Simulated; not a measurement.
# SnS (Cmcm): a series of runs

Aim: see how the results for SnS move with the level of theory and the settings. Levels: PBEsol+D3(BJ), PBEsol+D4. Tasks: relaxation of cell and atoms.

All numbers are computed with an electronic-structure code; they aren't measurements. Logs are shortened: lines on timing, memory, paths and dates and some standing lists are left out, and cuts for length are marked.

### 1 The crystal as given

It takes space group Cmcm (No. 63, orthorhombic). The conventional cell has a = 4.148 Å, b = 11.480 Å, c = 4.177 Å, α = 90.00°, β = 90.00°, γ = 90.00°. Sn (site symmetry m2m) is surrounded by 5 S at 2.63 to 2.96 Å. S (site symmetry m2m) has 5 Sn at 2.63 to 2.96 Å as nearest neighbours.

Measurements of this composition are mostly on another form, of space group No. 62.

### 2 Relaxation of cell and atoms, PBEsol+D3(BJ)

The input, input.yaml:

```yaml
crystal:
  lattice:
    - [2.074, -5.74, 0.0]
    - [2.074, 5.74, 0.0]
    - [0.0, 0.0, 4.177]
  atoms:
    - { symbol: Sn, position: [0.12, 0.88, 0.75] }
    - { symbol: Sn, position: [0.88, 0.12, 0.25] }
    - { symbol: S, position: [0.349, 0.651, 0.75] }
    - { symbol: S, position: [0.651, 0.349, 0.25] }
hamiltonian:
  xc: pbesol
  pseudopotentials: { kind: paw }
  dispersion: d3bj
kpoints:
  mp_grid: { grid: [7, 7, 7] }
scf:
  occupations: { method: fermi_dirac, width: 0.05 }
output:
  forces: true
  stress: true
  eigenvalues: true
relax:
  f_tol: 0.01
  max_steps: 40
  cell: { stress_tol: 0.05 }
```

Potentials or basis: built-in PAW.

The run is started by

```bash
$ dft run input.yaml --threads 2 --pin off --max-ram 5632MiB --backend cpu --events-out ev --progress --plain --runs-dir out
```

What it wrote:

```text
Warning: RAYON_NUM_THREADS=2 ignored (pool sized by the plan → 2); use --threads N
Engine: dft, x86_64-unknown-linux-gnu
Pseudopotentials: kind: paw
Pseudopotential: Sn, paw, valence charge 14, recommended cutoff 420 eV (normal), Sn.paw
Pseudopotential: S, paw, valence charge 6, recommended cutoff 420 eV (normal), S.paw
Functional definition: PBEsol
  exchange = pbesol_x
  correlation = pbesol_c
Crystal: 4 atoms, lattice volume = 99.452 Å³
Basis set: ecut = 420 eV, 1941 PW (Γ), exchange–correlation on 90×90×60 points (8 copies of the dense FFT grid, shifted against one another)
Bands: 24, of which v1, the nominal top of the filled ones, is band 20 counted from 1 (19 counted from 0)
Symmetry: 8 space group operations
Space group: Cmcm (ITA 63), of the structure as read, at distance tolerance 4.6e-5 Å
k-points: 64 of 343
Non-local potential: Sn, projectors of the file, l = 0: 2, l = 1: 2, l = 2: 2, l = 3: 2
Non-local potential: S, projectors of the file, l = 0: 2, l = 1: 2, l = 2: 2
PAW form: soft (Blöchl's): semilocal exchange-correlation on the pseudo side does not see the compensation charge
PAW frozen core: Sn, regenerated for the run's functional, and the local potential with it (the file was generated under x = pbe(κ = 0.804, μ = 0.2195149727645171), c = pbe(β = 0.06672455060314922))
PAW frozen core: S, regenerated for the run's functional, and the local potential with it (the file was generated under x = pbe(κ = 0.804, μ = 0.2195149727645171), c = pbe(β = 0.06672455060314922))
PAW one-centre angular grid: Sn, 590 points (default); XC on 64 Gauss nodes
PAW one-centre angular grid: S, 110 points (default); XC on 64 Gauss nodes
Initial density: superposition of atomic densities (neutral atoms: chi_scale 0, normalization atom), corrected by the library's trained network
Initial wavefunctions: pseudopotential atomic-orbital guess
Functional: x = pbesol(κ = 0.804, μ = 0.12345679012345678), c = pbesol(β = 0.046)
SCF iter   1: F=—  HF=-13672.334482 eV  |F-HF|=—  |Δ(HF+E_count)|=         —  Δρ=5.12e-3  dr2=4.98e-2  ethr=1.77e-3  ⟨swp⟩=6.6  Hψ=7473  notcnv=0
preconditioner: auto → Resta (q_TF=auto, 2.344 Å⁻¹)  ε∞=3.2  [insulator: Δε(μ)=0.762 eV  Ē_g=15.918 eV  σ=0.050 eV  W_gap=1.00  n_scr=26 (ndim 8)  ℏωp=23.5 eV  f_vac=0.000  D(μ)=0.00/eV (n_scr^D=0)  ε∞_Penn≈3.2]
SCF iter   2: F=—  HF=-13672.319886 eV  |F-HF|=—  |Δ(HF+E_count)|=   1.46e-2  Δρ=1.43e-3  dr2=2.07e-3  ethr=1.25e-4  ⟨swp⟩=2.1  Hψ=2583  notcnv=0
SCF iter   3: F=—  HF=-13672.319422 eV  |F-HF|=—  |Δ(HF+E_count)|=   4.64e-4  Δρ=5.65e-4  dr2=2.80e-4  ethr=5.17e-6  ⟨swp⟩=2.6  Hψ=2674  notcnv=0
SCF iter   4: F=—  HF=-13672.319460 eV  |F-HF|=—  |Δ(HF+E_count)|=   3.73e-5  Δρ=1.85e-4  dr2=3.25e-5  ethr=7.01e-7  ⟨swp⟩=1.1  Hψ=1561  notcnv=0
SCF iter   5: F=—  HF=-13672.319445 eV  |F-HF|=—  |Δ(HF+E_count)|=   1.50e-5  Δρ=2.29e-5  dr2=4.76e-7  ethr=8.13e-8  ⟨swp⟩=2.4  Hψ=2167  notcnv=0
SCF iter   6: F=-13672.319445 eV  HF=-13672.319445 eV  |F-HF|=2.71e-9  |Δ(HF+E_count)|=   3.72e-7  Δρ=4.05e-6  dr2=2.39e-8  ethr=2.50e-10  ⟨swp⟩=6.4  Hψ=7501  notcnv=0
SCF 1 converged in 6 iterations: F = -13672.319445 eV  dr2 = 2.39e-8
relax step   1: F+E_penalty+E_count = -13672.31944494 eV  Δ(F+E_penalty+E_count) = +0.000e0 eV  max|allowed force component| = 4.840e-1 eV/Å  Δτ_max = 0.0000 Å  P = -6.245 GPa  Ω = 99.452 Å³  (6 SCF iters, dr2 threshold 1.00e-7 eV, accepted)
Crystal: 4 atoms, lattice volume = 87.361 Å³
Basis set: ecut = 420 eV, 1689 PW (Γ), exchange–correlation on 90×90×60 points (8 copies of the dense FFT grid, shifted against one another)
Initial density: handed on by an earlier stage of this run
Initial wavefunctions: those handed on with the density
iter 1 solved again at ethr=6.29e-5 eV; its pass at ethr=3.10e-3 eV (dr2=2.52e-2 eV) is discarded
SCF iter   1: F=—  HF=-13672.560096 eV  |F-HF|=—  |Δ(HF+E_count)|=         —  Δρ=4.51e-3  dr2=2.39e-2  ethr=6.29e-5  ⟨swp⟩=1.6  Hψ=10159  notcnv=0
preconditioner: auto → Kerker (q_TF=auto, 2.395 Å⁻¹)  [metal: Δε(μ)=0.076 eV  Ē_g=16.459 eV  σ=0.050 eV  W_gap=0.36  n_scr=26 (ndim 8)  ℏωp=25.1 eV  f_vac=0.000  D(μ)=0.14/eV (n_scr^D=0)]
SCF iter   2: F=—  HF=-13672.556695 eV  |F-HF|=—  |Δ(HF+E_count)|=   3.40e-3  Δρ=2.91e-3  dr2=1.17e-2  ethr=5.98e-5  ⟨swp⟩=1.0  Hψ=1537  notcnv=0
SCF iter   3: F=—  HF=-13672.553592 eV  |F-HF|=—  |Δ(HF+E_count)|=   3.10e-3  Δρ=5.13e-4  dr2=4.43e-4  ethr=2.93e-5  ⟨swp⟩=2.3  Hψ=2072  notcnv=0
SCF iter   4: F=—  HF=-13672.553584 eV  |F-HF|=—  |Δ(HF+E_count)|=   7.55e-6  Δρ=1.94e-4  dr2=4.49e-5  ethr=1.11e-6  ⟨swp⟩=3.0  Hψ=2870  notcnv=0
SCF iter   5: F=—  HF=-13672.553570 eV  |F-HF|=—  |Δ(HF+E_count)|=   1.35e-5  Δρ=4.86e-5  dr2=3.48e-6  ethr=1.12e-7  ⟨swp⟩=3.0  Hψ=2905  notcnv=0
[... 57 lines left out ...]
SCF iter   5: F=-13672.575694 eV  HF=-13672.575694 eV  |F-HF|=8.73e-11  |Δ(HF+E_count)|=   1.63e-9  Δρ=6.32e-7  dr2=5.63e-10  ethr=2.26e-11  ⟨swp⟩=5.0  Hψ=5186  notcnv=0
SCF 7 converged in 5 iterations: F = -13672.575694 eV  dr2 = 5.63e-10
relax step   7: F+E_penalty+E_count = -13672.57569447 eV  Δ(F+E_penalty+E_count) = -3.249e-5 eV  max|allowed force component| = 3.741e-3 eV/Å  Δτ_max = 0.0027 Å  P = -0.008 GPa  Ω = 87.668 Å³  energy of the carried Pulay correction = +2.101e-3 eV  (5 SCF iters, dr2 threshold 9.06e-9 eV, accepted)
Basis set: ecut = 420 eV, 1701 PW (Γ), exchange–correlation on 80×80×54 points (8 copies of the dense FFT grid, shifted against one another)
Initial wavefunctions: pseudopotential atomic-orbital guess (no wavefunctions were taken with the density)
iter 1 solved again at ethr=5.15e-7 eV; its pass at ethr=3.10e-3 eV (dr2=2.06e-4 eV) is discarded
SCF iter   1: F=—  HF=-13672.573702 eV  |F-HF|=—  |Δ(HF+E_count)|=         —  Δρ=1.06e-4  dr2=1.33e-6  ethr=5.15e-7  ⟨swp⟩=2.8  Hψ=11171  notcnv=0
preconditioner: auto → Kerker (q_TF=auto, 2.394 Å⁻¹)  [metal: Δε(μ)=0.029 eV  Ē_g=16.353 eV  σ=0.050 eV  W_gap=0.14  n_scr=26 (ndim 8)  ℏωp=25.1 eV  f_vac=0.000  D(μ)=0.14/eV (n_scr^D=0)]
SCF iter   2: F=—  HF=-13672.573680 eV  |F-HF|=—  |Δ(HF+E_count)|=   2.27e-5  Δρ=5.43e-5  dr2=3.86e-7  ethr=3.32e-9  ⟨swp⟩=2.4  Hψ=2764  notcnv=0
SCF iter   3: F=—  HF=-13672.573680 eV  |F-HF|=—  |Δ(HF+E_count)|=   7.38e-7  Δρ=1.09e-5  dr2=3.30e-8  ethr=9.64e-10  ⟨swp⟩=2.0  Hψ=2816  notcnv=0
SCF iter   4: F=—  HF=-13672.573680 eV  |F-HF|=—  |Δ(HF+E_count)|=   1.80e-8  Δρ=8.44e-7  dr2=7.72e-10  ethr=8.26e-11  ⟨swp⟩=3.0  Hψ=2833  notcnv=0
SCF iter   5: F=—  HF=-13672.573680 eV  |F-HF|=—  |Δ(HF+E_count)|=  5.13e-10  Δρ=3.25e-7  dr2=7.94e-11  ethr=1.93e-12  ⟨swp⟩=3.0  Hψ=2854  notcnv=0
SCF iter   6: F=-13672.573680 eV  HF=-13672.573680 eV  |F-HF|=5.46e-12  |Δ(HF+E_count)|=  1.46e-11  Δρ=7.88e-8  dr2=6.58e-12  ethr=1.00e-12  ⟨swp⟩=5.0  Hψ=5502  notcnv=0
SCF 8 converged in 6 iterations: F = -13672.573680 eV  dr2 = 6.58e-12
relax step   8: F+E_penalty+E_count = -13672.57368026 eV  Δ(F+E_penalty+E_count) = +2.014e-3 eV  max|allowed force component| = 3.129e-3 eV/Å  Δτ_max = 0.0000 Å  P = -0.010 GPa  Ω = 87.668 Å³  stress off target by 3.08e-2 GPa  SCF on the basis re-selected at this cell (its energy is not comparable with the rows above)  (6 SCF iters)
basis re-selected at this cell: Δ(F+E_penalty+E_count) = +2.014e-3 eV, ΔP = -0.002 GPa vs the last step (what re-selecting the basis moved, of the pressure what is left beyond the Pulay correction that the steps carried, after the strain that the cell walked since its last selection, with what the two solves' SCF thresholds leave and, on support functions, any second-order correction that the steps lacked; it is no measure of the basis error at this ecutwfc). The dense FFT grid was sized anew with the basis: this SCF ran on 40×40×27 points, the steps before it on 45×45×30, so part of this shift can come from that change (see relax.cell in the input reference). This SCF's stress stands 3.08e-2 GPa from its target on what of the cell is left free (relax.cell.stress_tol is 5.00e-2 GPa) and its largest allowed force component is 3.13e-3 eV/Å (relax.f_tol is 1.00e-2 eV/Å): within both
SCF converged after 6 iterations
Free energy (F): -13672.573680 eV
Harris-Foulkes:  -13672.573680 eV  (|F-HF|=5.46e-12)
Internal energy: -13672.572597 eV  (E = F + TS)
E sigma→0 (E₀):  -13672.573139 eV
Entropy (-TS):   -0.001083 eV (-0.271 meV/atom)
Fermi energy:    10.017265 eV
--- Per-component energies (eV) ---
  E_band       = -154.908110
  E_kinetic    = 587.316275
  E_local      = -1966.040449  (includes V_loc(G=0)·N_el)
  E_nonlocal   = -3.986585
  E_hartree    = 1155.054707
  E_xc         = -953.527762
  E_vxc        = -371.625785  (∫ρ·V_xc dr)
  E_paw        = -9293.326625  (= ΣΔE_a)
  E_vpaw       = -710.681065  (= ΣTr[D̂ρ^β])
  E_aug_tail   = 0.000003  (compensation charges beyond the density's cutoff)
  E_ewald      = -3197.400762
  E_disp       = -1.354976  (pairwise vdW)
  E_core_change = 0.693578  (= ΣΔE_core)
  E_smearing   = -0.001083  (= −TS)
  E_closure    = 0.000000  (closes the sum)
  Σ components = -13672.573680   (vs F -13672.573680, Δ=0.00e0)
--- Forces (eV/Å), atoms counted from 1 ---
  atom   1  Sn    -0.00000000    -0.00216098    -0.00000000
  atom   2  Sn     0.00000000     0.00216098     0.00000000
  atom   3  S      0.00000000     0.00312939     0.00000000
  atom   4  S     -0.00000000    -0.00312939    -0.00000000
  max |Σ_I F_I| component: 0.00e0 eV/Å
--- Stress (GPa, compression-positive) ---
        0.004351      -0.000000       0.000000
       -0.000000      -0.030765       0.000000
        0.000000       0.000000      -0.003403
  P = ⅓ Tr σ = -0.0099 GPa (-0.099 kbar)
--- Band table (eV; the first three rows and the last of 64) ---
  k-point 0: bands = ["-11.7242", "-11.7109", "-11.7013", "-11.6818", "-11.6803", "-11.6746", "-11.6451", "-11.6388", "-11.6290", "-11.5734", "-4.7667", "-2.6413", "3.4894", "3.7400", "4.8966", "5.5185", "5.9662", "6.7059", "7.4287", "8.8671", "12.9199", "13.6470", "13.9708", "14.5012"]
  k-point 1: bands = ["-11.7151", "-11.7089", "-11.7043", "-11.6864", "-11.6803", "-11.6726", "-11.6445", "-11.6357", "-11.6272", "-11.5797", "-4.6315", "-2.6489", "3.0726", "3.6072", "4.4309", "6.0321", "6.1292", "6.8515", "7.7701", "8.7737", "12.8677", "13.2453", "13.8369", "14.0426"]
  k-point 2: bands = ["-11.7085", "-11.7054", "-11.6955", "-11.6916", "-11.6904", "-11.6571", "-11.6448", "-11.6301", "-11.6245", "-11.5958", "-4.2458", "-2.7537", "2.2266", "3.2377", "4.2967", "6.3743", "6.5806", "7.2102", "8.4513", "8.7119", "11.8496", "12.0051", "12.2616", "12.9874"]
  k-point 63: bands = ["-11.7133", "-11.7083", "-11.6963", "-11.6913", "-11.6695", "-11.6639", "-11.6373", "-11.6262", "-11.6166", "-11.6074", "-3.4939", "-3.1552", "1.1641", "1.6417", "6.8770", "7.0954", "7.4884", "7.5261", "8.3722", "8.9855", "11.1158", "11.8346", "11.9007", "12.3860"]
--- Relaxed structure (7 steps of the walk, 6 accepted, 1 SCFs on fresh bases) ---
  F+E_penalty+E_count = -13672.57368026 eV   max|allowed force component| = 3.129e-3 eV/Å   (the final SCF, on the basis selected at the relaxed cell)
  cell:  # Å, volume = 87.6681 Å³
    - [1.9957246859741635, -5.519098390390687, 0.0]
    - [1.9957246859741635, 5.519098390390687, 0.0]
    - [0.0, 0.0, 3.9796316804532585]
  atoms:
    - { symbol: Sn, position: [0.12073461833561361, 0.8792653816643864, 0.7500000000000001] }
    - { symbol: Sn, position: [0.8792653816643864, 0.12073461833561361, 0.25000000000000006] }
    - { symbol: S, position: [0.35500141913412453, 0.6449985808658755, 0.7500000000000001] }
    - { symbol: S, position: [0.6449985808658755, 0.35500141913412453, 0.25000000000000006] }
```

It took 47 s on 2 threads of Intel Xeon at 2.70GHz, shared host; peak memory 0.51 GiB.

What came out:

```yaml
Free_energy: -13672.5737 eV
Relaxed_volume: 21.92 Å³/atom
Relaxed_cell: a = 5.869 Å, b = 5.869 Å, c = 3.980 Å, α = 90.00°, β = 90.00°, γ = 140.24°
Space_group_after_relaxing_to_0.05_Å: Cmcm (No. 63)
Energy_gained_by_relaxing: 63.6 meV/atom
Ionic_steps: 7
Pressure_after_relaxing: 0.0 GPa
Largest_force_after_relaxing: 0.003 eV/Å
Band_gap_on_the_k_mesh: none (metal or under the smearing width)
```

Forces on the atoms (eV/Å):
```
Sn   0.000 -0.002  0.000
Sn   0.000  0.002  0.000
S    0.000  0.003  0.000
S    0.000 -0.003  0.000
```

The path:
```tsv
step	energy change (eV)	largest force (eV/Å)	volume (Å³)
1	0.0000	0.4840	99.45
2	-0.2341	0.3767	87.36
3	-0.2542	0.0404	88.56
4	-0.2560	0.0298	87.68
5	-0.2562	0.0120	87.68
6	-0.2562	0.0037	87.67
7	-0.2542	0.0031	87.67
```

Final structure:
```yaml
crystal:
  lattice:
    - [1.99572, -5.51910, 0.00000]
    - [1.99572, 5.51910, 0.00000]
    - [0.00000, 0.00000, 3.97963]
  atoms:
    - { symbol: Sn, position: [0.12073, 0.87927, 0.75000] }
    - { symbol: Sn, position: [0.87927, 0.12073, 0.25000] }
    - { symbol: S, position: [0.35500, 0.64500, 0.75000] }
    - { symbol: S, position: [0.64500, 0.35500, 0.25000] }
```

Levels at points of the mesh, in eV from the Fermi level:
| k point | band 17 | band 18 | band 19 | band 20 | band 21 | band 22 | band 23 | band 24 |
| --- | --- | --- | --- | --- | --- | --- | --- | --- |
| (0.00, 0.00, 0.00) | -4.05 | -3.31 | -2.59 | -1.15 | 2.90 | 3.63 | 3.95 | 4.48 |

Caveat: the plane-wave basis is chosen anew once the cell has moved, so the energies of steps on either side of that aren't comparable; the volume moved by -12 % from the deposited cell, more than functionals usually miss; pairwise dispersion overbinds metals, which lowers pressure and volume; the PAW data sets come from PBE, with cores solved anew for the run's functional, which leaves a small shift of forces and pressure.

### 3 Relaxation of cell and atoms, PBEsol+D4

Changes to input.yaml since step 2:

```diff
@@ -13,3 +13,3 @@
   pseudopotentials: { kind: paw }
-  dispersion: d3bj
+  dispersion: d4
 kpoints:
@@ -22,2 +22,6 @@
   eigenvalues: true
+  write_density: true
+  write_potential: true
+  elf: true
+  volumetric_format: npy
 relax:
```

Potentials or basis: built-in PAW.

The run is started by

```bash
$ dft run input.yaml --threads 2 --pin off --max-ram 5632MiB --backend cpu --events-out ev --progress --plain --runs-dir out
```

What it wrote:

```text
Warning: RAYON_NUM_THREADS=2 ignored (pool sized by the plan → 2); use --threads N
[... 7 set-up lines as earlier in the session ...]
[... 129 lines left out ...]
        0.000000       0.000000      -0.025201
  P = ⅓ Tr σ = -0.0172 GPa (-0.172 kbar)
--- Band table (eV; the first three rows and the last of 64) ---
  k-point 0: bands = ["-11.9730", "-11.9625", "-11.9484", "-11.9354", "-11.9350", "-11.9300", "-11.9002", "-11.8917", "-11.8847", "-11.8336", "-4.9181", "-2.8585", "3.3501", "3.4505", "4.6219", "5.3186", "5.7580", "6.5334", "7.1930", "8.6174", "12.6942", "13.3986", "13.6640", "14.2316"]
  k-point 1: bands = ["-11.9642", "-11.9605", "-11.9530", "-11.9396", "-11.9350", "-11.9264", "-11.8996", "-11.8892", "-11.8831", "-11.8393", "-4.7864", "-2.8664", "2.8234", "3.4535", "4.1797", "5.8080", "5.9184", "6.6742", "7.5349", "8.5162", "12.6262", "12.9552", "13.5523", "13.7937"]
  k-point 2: bands = ["-11.9568", "-11.9568", "-11.9481", "-11.9450", "-11.9427", "-11.9112", "-11.8999", "-11.8847", "-11.8805", "-11.8541", "-4.4109", "-2.9686", "2.0103", "3.0038", "4.1383", "6.1627", "6.3629", "7.0179", "8.2169", "8.4329", "11.6125", "11.7435", "11.9585", "12.7371"]
  k-point 63: bands = ["-11.9627", "-11.9569", "-11.9493", "-11.9447", "-11.9245", "-11.9193", "-11.8916", "-11.8813", "-11.8723", "-11.8645", "-3.6913", "-3.3522", "0.9933", "1.4683", "6.6717", "6.8648", "7.2691", "7.2700", "8.1274", "8.7437", "10.8043", "11.5767", "11.6085", "12.1167"]
--- Relaxed structure (6 steps of the walk, 6 accepted, 1 SCFs on fresh bases) ---
  F+E_penalty+E_count = -13672.15704401 eV   max|allowed force component| = 7.046e-3 eV/Å   (the final SCF, on the basis selected at the relaxed cell)
  cell:  # Å, volume = 89.2314 Å³
    - [2.0036996593795657, -5.561592888536254, 0.0]
    - [2.0036996593795657, 5.561592888536254, 0.0]
    - [0.0, 0.0, 4.003646285312495]
  atoms:
    - { symbol: Sn, position: [0.12168612897461639, 0.8783138710253836, 0.75] }
    - { symbol: Sn, position: [0.8783138710253836, 0.12168612897461639, 0.25] }
    - { symbol: S, position: [0.3543298363977464, 0.6456701636022536, 0.75] }
    - { symbol: S, position: [0.6456701636022536, 0.3543298363977464, 0.25] }
```

Run time: 42 s. Hardware: 2 threads of Intel Xeon at 2.70GHz, shared host; peak memory 0.52 GiB.

What came out:

```
Free energy                            : -13672.1570 eV
Relaxed volume                         : 22.31 Å³/atom
Relaxed cell                           : a = 5.912 Å, b = 5.912 Å, c = 4.004 Å, α = 90.00°, β = 90.00°, γ = 140.37°
Space group after relaxing (to 0.05 Å) : Cmcm (No. 63)
Energy gained by relaxing              : 50.0 meV/atom
Ionic steps                            : 7
Pressure after relaxing                : 0.0 GPa
Largest force after relaxing           : 0.007 eV/Å
Band gap on the k mesh                 : 0.06 eV, indirect (least direct gap 0.71 eV)
```

Forces in eV/Å, atoms in the order of the input:
```
Sn   0.000  0.000  0.000
Sn   0.000  0.000  0.000
S    0.000  0.007  0.000
S    0.000 -0.007  0.000
```

The path:
```tsv
step	energy change (eV)	largest force (eV/Å)	volume (Å³)
1	0.0000	0.4905	99.45
2	-0.1638	0.4391	87.55
3	-0.1871	0.1738	87.76
4	-0.1990	0.0246	90.41
5	-0.2015	0.0405	89.27
6	-0.2017	0.0076	89.23
7	-0.2000	0.0070	89.23
```

Final structure:
```
CELL_PARAMETERS angstrom
2.00370 -5.56159 0.00000
2.00370 5.56159 0.00000
0.00000 0.00000 4.00365
ATOMIC_POSITIONS crystal
Sn 0.12169 0.87831 0.75000
Sn 0.87831 0.12169 0.25000
S 0.35433 0.64567 0.75000
S 0.64567 0.35433 0.25000
```

Levels at points of the mesh, in eV from the valence-band top:
| k point | band 18 | band 19 | band 20 | band 21 | band 22 | band 23 |
| --- | --- | --- | --- | --- | --- | --- |
| (0.00, 0.00, 0.00) | -3.17 | -2.51 | -1.08 | 2.99 | 3.70 | 3.96 |

Caveat: odd divisions of the mesh miss points on the zone boundary, where band edges often lie, so the gap on the mesh can be too wide; the plane-wave basis is chosen anew once the cell has moved, so the energies of steps on either side of that aren't comparable; spin-orbit coupling is left out, which moves the levels of the heavy elements; the volume moved by -10 % from the deposited cell, more than functionals usually miss; the PAW data sets come from PBE, with cores solved anew for the run's functional, which leaves a small shift of forces and pressure. A k mesh can miss the band edges.
